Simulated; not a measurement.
# CuCl2 (P4/mmm): a series of runs

The runs below take CuCl2 through relaxation of cell and atoms, with r2SCAN, r2SCAN+U.

All numbers are computed with an electronic-structure code; they aren't measurements. Logs are shortened: lines on timing, memory, paths and dates and some standing lists are left out, and cuts for length are marked.

**1. The structure**

It takes space group P4/mmm (No. 123, tetragonal). Conventional cell: a = 4.521 Å, b = 4.521 Å, c = 4.318 Å, α = 90.00°, β = 90.00°, γ = 90.00°. Cu (site symmetry 4/mmm) is surrounded by 4 Cl at 2.26 Å. Cl (site symmetry mmm) is surrounded by 2 Cu at 2.26 Å.

Measurements of this composition are mostly on another form, of space group No. 12.

**2. Relaxation of cell and atoms, r2SCAN**

The input, input.yaml:

```yaml
crystal:
  lattice:
    - [4.520648, 0.0, 0.0]
    - [0.0, 4.520648, 0.0]
    - [0.0, 0.0, 4.317712]
  atoms:
    - { symbol: Cu, position: [0.0, 0.0, 0.0] }
    - { symbol: Cl, position: [0.0, 0.5, 0.0] }
    - { symbol: Cl, position: [0.5, 0.0, 0.0] }
hamiltonian:
  xc: r2scan
  pseudopotentials: { kind: paw }
kpoints:
  mp_grid: { grid: [6, 6, 6] }
scf:
  occupations: { method: fermi_dirac, width: 0.05 }
output:
  forces: true
  stress: true
  eigenvalues: true
  write_density: true
  write_potential: true
  elf: true
  volumetric_format: npy
relax:
  f_tol: 0.01
  max_steps: 40
  cell: { stress_tol: 0.05 }
```

Potentials or basis: built-in PAW.

Started as:

```bash
> dft run input.yaml --threads 2 --pin off --max-ram 5632MiB --backend cpu --events-out ev --progress --plain --runs-dir out
```

What it wrote:

```text
Warning: RAYON_NUM_THREADS=2 ignored (pool sized by the plan → 2); use --threads N
Engine: dft, aarch64-unknown-linux-gnu
Pseudopotentials: kind: paw
Pseudopotential: Cu, paw, valence charge 19, recommended cutoff 500 eV (meta_gga), Cu.paw
Pseudopotential: Cl, paw, valence charge 7, recommended cutoff 500 eV (meta_gga), Cl.paw
Functional definition: r2SCAN
  parameter k0 = 0.174
  parameter k1 = 0.065
  parameter a1 = 4.9479
  exchange = r2scan_x(k0 = k0, k1 = k1, a1 = a1)
  correlation = r2scan_c
Crystal: 3 atoms, lattice volume = 88.238 Å³
Basis set: ecut = 500 eV, 2243 PW (Γ), exchange–correlation on 144×144×128 points (64 copies of the dense FFT grid, shifted against one another)
Bands: 21, of which v1, the nominal top of the filled ones, is band 17 counted from 1 (16 counted from 0)
Symmetry: 16 space group operations
Space group: P4/mmm (ITA 123), of the structure as read, at distance tolerance 4.5e-5 Å
k-points: 40 of 216
Non-local potential: Cu, projectors of the file, l = 0: 3, l = 1: 2, l = 2: 3, l = 3: 1
Non-local potential: Cl, projectors of the file, l = 0: 2, l = 1: 2, l = 2: 2
PAW form: soft (Blöchl's): semilocal exchange-correlation on the pseudo side does not see the compensation charge
PAW frozen core: Cu, regenerated for the run's functional (the file was generated under x = pbe(κ = 0.804, μ = 0.2195149727645171), c = pbe(β = 0.06672455060314922))
PAW frozen core: Cl, regenerated for the run's functional (the file was generated under x = pbe(κ = 0.804, μ = 0.2195149727645171), c = pbe(β = 0.06672455060314922))
PAW one-centre angular grid: Cu, 590 points (default); XC on 160 Gauss nodes
PAW one-centre angular grid: Cl, 302 points (default); XC on 160 Gauss nodes
Initial density: superposition of atomic densities (neutral atoms: chi_scale 0, normalization atom), corrected by the library's trained network
Initial wavefunctions: pseudopotential atomic-orbital guess
Functional: x = r2scan, c = r2scan; τ floored in thin density (d = 2e-4 eV/Å³)
SCF iter   1: F=—  HF=-8799.598189 eV  |F-HF|=—  |Δ(HF+E_count)|=         —  Δρ=2.04e-2  dr2=2.22e-1  dr2_τ=8.98e-3  ethr=1.77e-3  ⟨swp⟩=6.0  Hψ=4317  notcnv=0
preconditioner: auto → LDOS  [metal: Δε(μ)=0.010 eV  Ē_g=11.478 eV  σ=0.050 eV  W_gap=0.05  n_scr=18 (ndim 8)  ℏωp=19.8 eV  f_vac=0.321  D(μ)=4.20/eV (n_scr^D=32)  β→1.0]
SCF iter   2: F=—  HF=-8799.592614 eV  |F-HF|=—  |Δ(HF+E_count)|=   5.58e-3  Δρ=4.61e-3  dr2=2.33e-2  dr2_τ=1.23e-3  ethr=6.72e-4  ⟨swp⟩=2.0  Hψ=1651  notcnv=0  defer=4
SCF iter   3: F=—  HF=-8799.612699 eV  |F-HF|=—  |Δ(HF+E_count)|=   2.01e-2  Δρ=1.71e-2  dr2=1.86e-1  dr2_τ=9.76e-4  ethr=7.07e-5  ⟨swp⟩=2.0  Hψ=1672  notcnv=0  defer=4  recentre
SCF iter   4: F=—  HF=-8799.599882 eV  |F-HF|=—  |Δ(HF+E_count)|=   1.28e-2  Δρ=1.16e-2  dr2=9.51e-2  dr2_τ=5.92e-4  ethr=7.07e-5  ⟨swp⟩=2.0  Hψ=1563  notcnv=0  defer=4
SCF iter   5: F=—  HF=-8799.589481 eV  |F-HF|=—  |Δ(HF+E_count)|=   1.04e-2  Δρ=1.31e-3  dr2=1.78e-3  dr2_τ=6.86e-5  ethr=7.07e-5  ⟨swp⟩=2.0  Hψ=1386  notcnv=0  defer=4
SCF iter   6: F=—  HF=-8799.589292 eV  |F-HF|=—  |Δ(HF+E_count)|=   1.89e-4  Δρ=3.78e-4  dr2=8.94e-5  dr2_τ=5.65e-6  ethr=5.39e-6  ⟨swp⟩=1.7  Hψ=884  notcnv=0  defer=4
SCF iter   7: F=—  HF=-8799.589298 eV  |F-HF|=—  |Δ(HF+E_count)|=   5.89e-6  Δρ=5.08e-5  dr2=1.94e-6  dr2_τ=1.42e-7  ethr=2.71e-7  ⟨swp⟩=2.1  Hψ=1301  notcnv=0  defer=4
SCF iter   8: F=—  HF=-8799.589300 eV  |F-HF|=—  |Δ(HF+E_count)|=   1.97e-6  Δρ=3.07e-5  dr2=8.24e-7  dr2_τ=1.69e-8  ethr=5.89e-9  ⟨swp⟩=2.0  Hψ=1338  notcnv=0  defer=4
SCF iter   9: F=—  HF=-8799.589300 eV  |F-HF|=—  |Δ(HF+E_count)|=   4.71e-8  Δρ=1.70e-5  dr2=2.44e-7  dr2_τ=2.34e-9  ethr=2.50e-9  ⟨swp⟩=1.0  Hψ=836  notcnv=0  defer=4
SCF iter  10: F=-8799.589300 eV  HF=-8799.589300 eV  |F-HF|=7.64e-9  |Δ(HF+E_count)|=   2.50e-8  Δρ=3.22e-6  dr2=8.13e-9  dr2_τ=6.52e-11  ethr=3.03e-10  ⟨swp⟩=8.1  Hψ=4877  notcnv=0
SCF 1 converged in 10 iterations: F = -8799.589300 eV  dr2 = 8.13e-9
relax step   1: F+E_penalty+E_count = -8799.58930013 eV  Δ(F+E_penalty+E_count) = +0.000e0 eV  max|allowed force component| = 2.153e-30 eV/Å  Δτ_max = 0.0000 Å  P = -0.798 GPa  Ω = 88.238 Å³  (10 SCF iters, dr2 threshold 1.00e-7 eV, accepted)
Crystal: 3 atoms, lattice volume = 87.132 Å³
Basis set: ecut = 500 eV, 2187 PW (Γ), exchange–correlation on 144×144×128 points (64 copies of the dense FFT grid, shifted against one another)
Initial density: handed on by an earlier stage of this run
Initial wavefunctions: those handed on with the density
iter 1 solved again at ethr=9.39e-7 eV; its pass at ethr=3.10e-3 eV (dr2=3.10e-4 eV) is discarded
SCF iter   1: F=—  HF=-8799.589494 eV  |F-HF|=—  |Δ(HF+E_count)|=         —  Δρ=4.75e-4  dr2=2.85e-4  dr2_τ=2.28e-3  ethr=9.39e-7  ⟨swp⟩=1.9  Hψ=4658  notcnv=0
preconditioner: auto → LDOS  [metal: Δε(μ)=0.018 eV  Ē_g=11.338 eV  σ=0.050 eV  W_gap=0.09  n_scr=18 (ndim 8)  ℏωp=19.9 eV  f_vac=0.318  D(μ)=3.37/eV (n_scr^D=26)  β→1.0]
SCF iter   2: F=—  HF=-8799.593310 eV  |F-HF|=—  |Δ(HF+E_count)|=   3.82e-3  Δρ=5.15e-4  dr2=2.01e-4  dr2_τ=9.69e-6  ethr=8.65e-7  ⟨swp⟩=2.7  Hψ=1719  notcnv=0
SCF iter   3: F=—  HF=-8799.593237 eV  |F-HF|=—  |Δ(HF+E_count)|=   7.30e-5  Δρ=3.08e-4  dr2=8.86e-5  dr2_τ=1.33e-6  ethr=6.10e-7  ⟨swp⟩=2.0  Hψ=1424  notcnv=0
SCF iter   4: F=—  HF=-8799.593232 eV  |F-HF|=—  |Δ(HF+E_count)|=   5.39e-6  Δρ=1.72e-4  dr2=3.25e-5  dr2_τ=3.54e-7  ethr=2.69e-7  ⟨swp⟩=1.0  Hψ=840  notcnv=0
[... 74 lines left out ...]
Initial wavefunctions: pseudopotential atomic-orbital guess (no wavefunctions were taken with the density)
iter 1 solved again at ethr=1.97e-7 eV; its pass at ethr=3.10e-3 eV (dr2=6.49e-5 eV) is discarded
SCF iter   1: F=—  HF=-8799.598884 eV  |F-HF|=—  |Δ(HF+E_count)|=         —  Δρ=1.01e-4  dr2=1.54e-6  dr2_τ=4.56e-6  ethr=1.97e-7  ⟨swp⟩=3.0  Hψ=6420  notcnv=0
preconditioner: auto → LDOS  [metal: Δε(μ)=0.005 eV  Ē_g=11.492 eV  σ=0.050 eV  W_gap=0.03  n_scr=18 (ndim 8)  ℏωp=20.6 eV  f_vac=0.273  D(μ)=3.19/eV (n_scr^D=26)  β→1.0]
SCF iter   2: F=—  HF=-8799.598898 eV  |F-HF|=—  |Δ(HF+E_count)|=   1.45e-5  Δρ=3.14e-4  dr2=6.05e-5  dr2_τ=4.39e-7  ethr=4.67e-9  ⟨swp⟩=2.0  Hψ=1504  notcnv=0
SCF iter   3: F=—  HF=-8799.598892 eV  |F-HF|=—  |Δ(HF+E_count)|=   5.79e-6  Δρ=1.72e-4  dr2=2.09e-5  dr2_τ=1.67e-7  ethr=4.67e-9  ⟨swp⟩=2.0  Hψ=1484  notcnv=0
SCF iter   4: F=—  HF=-8799.598892 eV  |F-HF|=—  |Δ(HF+E_count)|=   7.59e-8  Δρ=1.77e-4  dr2=1.74e-5  dr2_τ=1.02e-7  ethr=4.67e-9  ⟨swp⟩=2.0  Hψ=1364  notcnv=0
SCF iter   5: F=—  HF=-8799.598890 eV  |F-HF|=—  |Δ(HF+E_count)|=   2.72e-6  Δρ=1.06e-5  dr2=8.41e-8  dr2_τ=6.69e-9  ethr=4.67e-9  ⟨swp⟩=2.0  Hψ=1484  notcnv=0
SCF iter   6: F=—  HF=-8799.598890 eV  |F-HF|=—  |Δ(HF+E_count)|=   2.50e-9  Δρ=1.24e-6  dr2=6.29e-10  dr2_τ=8.06e-11  ethr=2.55e-10  ⟨swp⟩=2.5  Hψ=1204  notcnv=0
SCF iter   7: F=-8799.598890 eV  HF=-8799.598890 eV  |F-HF|=0.00e0  |Δ(HF+E_count)|=  8.89e-10  Δρ=1.18e-7  dr2=7.43e-12  dr2_τ=5.53e-13  ethr=1.00e-12  ⟨swp⟩=4.5  Hψ=4428  notcnv=0
SCF 8 converged in 7 iterations: F = -8799.598890 eV  dr2 = 7.43e-12
relax step   8: F+E_penalty+E_count = -8799.59888958 eV  Δ(F+E_penalty+E_count) = +9.284e-4 eV  max|allowed force component| = 4.557e-29 eV/Å  Δτ_max = 0.0000 Å  P = -0.003 GPa  Ω = 80.926 Å³  stress off target by 1.66e-2 GPa  SCF on the basis re-selected at this cell (its energy is not comparable with the rows above)  (7 SCF iters)
basis re-selected at this cell: Δ(F+E_penalty+E_count) = +9.284e-4 eV, ΔP = -0.010 GPa vs the last step (what re-selecting the basis moved, of the pressure what is left beyond the Pulay correction that the steps carried, after the strain that the cell walked since its last selection, with what the two solves' SCF thresholds leave and, on support functions, any second-order correction that the steps lacked; it is no measure of the basis error at this ecutwfc). The dense FFT grid was sized anew with the basis: this SCF ran on 36×36×30 points, the steps before it on 36×36×32, so part of this shift can come from that change (see relax.cell in the input reference). This SCF's stress stands 1.66e-2 GPa from its target on what of the cell is left free (relax.cell.stress_tol is 5.00e-2 GPa) and its largest allowed force component is 4.56e-29 eV/Å (relax.f_tol is 1.00e-2 eV/Å): within both
SCF converged after 7 iterations
Free energy (F): -8799.598890 eV
Harris-Foulkes:  -8799.598890 eV  (|F-HF|=0.00e0)
Internal energy: -8799.574686 eV  (E = F + TS)
E sigma→0 (E₀):  -8799.586788 eV
Entropy (-TS):   -0.024203 eV (-8.068 meV/atom)
Fermi energy:    1.554725 eV
--- Per-component energies (eV) ---
  E_band       = -717.549722
  E_kinetic    = 617.882671
  E_local      = -7309.920385  (includes V_loc(G=0)·N_el)
  E_nonlocal   = 457.826866
  E_hartree    = 3185.729009
  E_xc         = -288.648529
  E_vxc        = -388.843053  (∫ρ·V_xc dr)
  E_paw        = -3014.996567  (= ΣΔE_a)
  E_vpaw       = -488.559405  (= ΣTr[D̂ρ^β])
  E_aug_tail   = 0.000222  (compensation charges beyond the density's cutoff)
  E_vtau       = 22.605595  (kinetic-family band-sum trace: ∫τ·v_τ [+ j·A + Jᵃ·Aᵃ] dr)
  E_ewald      = -2446.874052
  E_core_change = -0.573922  (= ΣΔE_core)
  E_smearing   = -0.024203  (= −TS)
  E_closure    = 0.000000  (closes the sum)
  Σ components = -8799.598890   (vs F -8799.598890, Δ=0.00e0)
--- Forces (eV/Å), atoms counted from 1 ---
  atom   1  Cu     0.00000000    -0.00000000     0.00000000
  atom   2  Cl     0.00000000     0.00000000     0.00000000
  atom   3  Cl     0.00000000    -0.00000000    -0.00000000
  max |Σ_I F_I| component: 7.04e-29 eV/Å
--- Stress (GPa, compression-positive) ---
        0.004012      -0.000000       0.000000
       -0.000000       0.004012       0.000000
        0.000000       0.000000      -0.016569
  P = ⅓ Tr σ = -0.0028 GPa (-0.028 kbar)
--- Band table (eV; the first three rows and the last of 40) ---
  k-point 0: bands = ["-114.2063", "-70.2225", "-70.2225", "-69.6808", "-13.9408", "-12.7246", "-2.6189", "-2.6189", "-0.9174", "-0.5218", "-0.3918", "-0.3918", "-0.3191", "-0.2717", "0.6465", "0.7023", "0.7023", "4.5814", "8.3214", "11.5689", "12.2733"]
  k-point 1: bands = ["-114.2062", "-70.2225", "-70.2225", "-69.6808", "-13.9205", "-12.7110", "-2.5931", "-2.5931", "-0.9161", "-0.8595", "-0.4035", "-0.4035", "-0.3181", "-0.1794", "0.4959", "0.7169", "0.7169", "4.8314", "8.7071", "11.3220", "12.3555"]
  k-point 2: bands = ["-114.2062", "-70.2225", "-70.2225", "-69.6808", "-13.8793", "-12.6835", "-2.5402", "-2.5402", "-1.3606", "-0.9133", "-0.4282", "-0.4282", "-0.3148", "-0.1050", "0.2109", "0.7464", "0.7464", "5.3842", "9.0681", "10.9123", "11.5623"]
  k-point 39: bands = ["-114.2062", "-70.2226", "-70.2226", "-69.6808", "-13.0930", "-13.0930", "-4.7330", "-3.0921", "-2.5873", "-1.5235", "-1.5235", "0.2038", "0.3624", "0.7785", "0.7785", "1.7061", "3.4624", "5.7144", "9.3539", "11.0614", "11.0614"]
--- Relaxed structure (7 steps of the walk, 7 accepted, 1 SCFs on fresh bases) ---
  F+E_penalty+E_count = -8799.59888958 eV   max|allowed force component| = 4.557e-29 eV/Å   (the final SCF, on the basis selected at the relaxed cell)
  cell:  # Å, volume = 80.9257 Å³
    - [4.489485237957234, 5.041891121965461e-35, 0.0]
    - [5.041891121965461e-35, 4.489485237957234, 0.0]
    - [0.0, 0.0, 4.01507002127843]
  atoms:
    - { symbol: Cu, position: [-6.817236649913505e-35, 7.156399633831415e-36, 0.0] }
    - { symbol: Cl, position: [3.391391480322537e-35, 0.5, 0.0] }
    - { symbol: Cl, position: [0.5, 3.163022026737635e-36, 0.0] }
```

Run time: 56 s. Hardware: 2 threads of Arm Neoverse V1, shared host; peak memory 0.6 GiB.

What came out:

| Quantity | Value |
| --- | --- |
| Free energy | -8799.5989 eV |
| Relaxed volume | 26.98 Å³/atom |
| Relaxed cell | a = 4.489 Å, b = 4.489 Å, c = 4.015 Å, α = 90.00°, β = 90.00°, γ = 90.00° |
| Space group after relaxing (to 0.05 Å) | P4/mmm (No. 123) |
| Energy gained by relaxing | 3.2 meV/atom |
| Ionic steps | 8 |
| Pressure after relaxing | 0.0 GPa |
| Band gap on the k mesh | none (metal or under the smearing width) |

Step by step:
| step | energy change (eV) | largest force (eV/Å) | volume (Å³) |
| --- | --- | --- | --- |
| 1 | 0.0000 | 0.0000 | 88.24 |
| 2 | -0.0039 | 0.0000 | 87.13 |
| 3 | -0.0067 | 0.0000 | 85.09 |
| 4 | -0.0077 | 0.0000 | 84.05 |
| 5 | -0.0103 | 0.0000 | 79.79 |
| 6 | -0.0106 | 0.0000 | 80.59 |
| 7 | -0.0105 | 0.0000 | 80.93 |
| 8 | -0.0096 | 0.0000 | 80.93 |

Final structure:
```cif
data_structure
_symmetry_space_group_name_H-M 'P 1'
_symmetry_Int_Tables_number 1
_cell_length_a 4.4895
_cell_length_b 4.4895
_cell_length_c 4.0151
_cell_angle_alpha 90.000
_cell_angle_beta 90.000
_cell_angle_gamma 90.000
_cell_volume 80.93
loop_
_atom_site_label
_atom_site_type_symbol
_atom_site_fract_x
_atom_site_fract_y
_atom_site_fract_z
_atom_site_occupancy
Cu1 Cu 0.00000 0.00000 0.00000 1
Cl1 Cl 0.00000 0.50000 0.00000 1
Cl2 Cl 0.50000 0.00000 0.00000 1
```

Levels at points of the mesh, in eV from the Fermi level:
| k point | band 14 | band 15 | band 16 | band 17 | band 18 | band 19 | band 20 | band 21 |
| --- | --- | --- | --- | --- | --- | --- | --- | --- |
| (0.00, 0.00, 0.00) | -1.83 | -0.91 | -0.85 | -0.85 | 3.03 | 6.77 | 10.01 | 10.72 |
| (0.00, 0.00, -0.50) | -1.63 | -1.48 | -0.79 | -0.79 | 4.18 | 7.20 | 9.61 | 9.61 |
| (0.00, -0.50, 0.00) | -1.52 | -0.84 | -0.74 | -0.44 | 6.32 | 8.20 | 9.37 | 9.79 |
| (0.00, -0.50, -0.50) | -1.67 | -0.81 | -0.68 | -0.60 | 5.72 | 8.08 | 9.06 | 10.69 |
| (-0.50, -0.50, 0.00) | -0.42 | -0.42 | 0.11 | 1.88 | 7.64 | 8.14 | 8.49 | 8.49 |
| (-0.50, -0.50, -0.50) | -0.78 | -0.78 | 0.15 | 1.91 | 4.16 | 7.80 | 9.51 | 9.51 |

Caveat: the plane-wave basis is chosen anew once the cell has moved, so the energies of steps on either side of that aren't comparable; an odd number of electrons without spin polarisation forces a metal; a magnetic or distorted state may lie lower; the run has no spin polarisation; semilocal functionals often make such compounds metallic where correlation or magnetic order opens a gap, which also shifts bond lengths; the PAW data sets come from PBE, with cores solved anew for the run's functional, which leaves a small shift of forces and pressure. With open d or f shells a metallic result of r2SCAN can be an artefact of self-interaction; +U or a hybrid may open a gap.

**3. Relaxation of cell and atoms, r2SCAN+U**

input.yaml, as its differences from that of step 2:

```diff
@@ -12,2 +12,3 @@
   pseudopotentials: { kind: paw }
+  hubbard: { sites: [{ species: Cu, l: d, u_eff: 1.0 }] }
 kpoints:
@@ -20,6 +21,2 @@
   eigenvalues: true
-  write_density: true
-  write_potential: true
-  elf: true
-  volumetric_format: npy
 relax:
```

Potentials or basis: built-in PAW.

Started as:

```bash
> dft run input.yaml --threads 2 --pin off --max-ram 5632MiB --backend cpu --events-out ev --progress --plain --runs-dir out
```

Wall time 61 s (2 threads of Arm Neoverse V1, shared host); peak memory 0.64 GiB.

Results (log left out):

```yaml
Free_energy: -8799.4109 eV
Relaxed_volume: 26.93 Å³/atom
Relaxed_cell: a = 4.492 Å, b = 4.492 Å, c = 4.003 Å, α = 90.00°, β = 90.00°, γ = 90.00°
Space_group_after_relaxing_to_0.05_Å: P4/mmm (No. 123)
Energy_gained_by_relaxing: 3.1 meV/atom
Ionic_steps: 8
Pressure_after_relaxing: 0.0 GPa
Band_gap_on_the_k_mesh: none (metal or under the smearing width)
```

The path:
```tsv
step	energy change (eV)	largest force (eV/Å)	volume (Å³)
1	0.0000	0.0000	88.24
2	-0.0034	0.0000	87.17
3	-0.0062	0.0000	84.97
4	-0.0075	0.0000	83.67
5	-0.0098	0.0000	79.40
6	-0.0102	0.0000	80.41
7	-0.0102	0.0000	80.80
8	-0.0093	0.0000	80.80
```

Final structure:
```yaml
crystal:
  lattice:
    - [4.49250, 0.00000, 0.00000]
    - [0.00000, 4.49250, 0.00000]
    - [0.00000, 0.00000, 4.00340]
  atoms:
    - { symbol: Cu, position: [0.00000, 0.00000, 0.00000] }
    - { symbol: Cl, position: [0.00000, 0.50000, 0.00000] }
    - { symbol: Cl, position: [0.50000, 0.00000, 0.00000] }
```

Levels at points of the mesh, in eV from the Fermi level:
```
              k point  band 13  band 14  band 15  band 16  band 17  band 18  band 19  band 20  band 21
   (0.00, 0.00, 0.00)    -2.01    -1.95    -0.86    -0.82    -0.82     3.10     6.83    10.06    10.78
  (0.00, 0.00, -0.50)    -1.95    -1.91    -1.44    -0.76    -0.76     4.29     7.27     9.67     9.67
  (0.00, -0.50, 0.00)    -1.83    -1.47    -0.87    -0.79    -0.50     6.38     8.26     9.48     9.86
 (0.00, -0.50, -0.50)    -1.92    -1.71    -0.92    -0.73    -0.65     5.79     8.16     9.11    10.76
 (-0.50, -0.50, 0.00)    -1.39    -0.48    -0.48     0.14     1.88     7.76     8.21     8.54     8.54
(-0.50, -0.50, -0.50)    -1.32    -0.89    -0.89     0.18     1.91     4.23     7.84     9.58     9.58
```

Eigenvalues of the final occupation matrices:
```csv
site,spin,trace,eigenvalues
site 1,1,4.78,0.80 0.99 1.00 1.00 1.00
```

Caveat: the plane-wave basis is chosen anew once the cell has moved, so the energies of steps on either side of that aren't comparable; an odd number of electrons without spin polarisation forces a metal; a magnetic or distorted state may lie lower; the run has no spin polarisation; U without spin polarisation on a metal has little footing; the PAW data sets come from PBE, with cores solved anew for the run's functional, which leaves a small shift of forces and pressure.
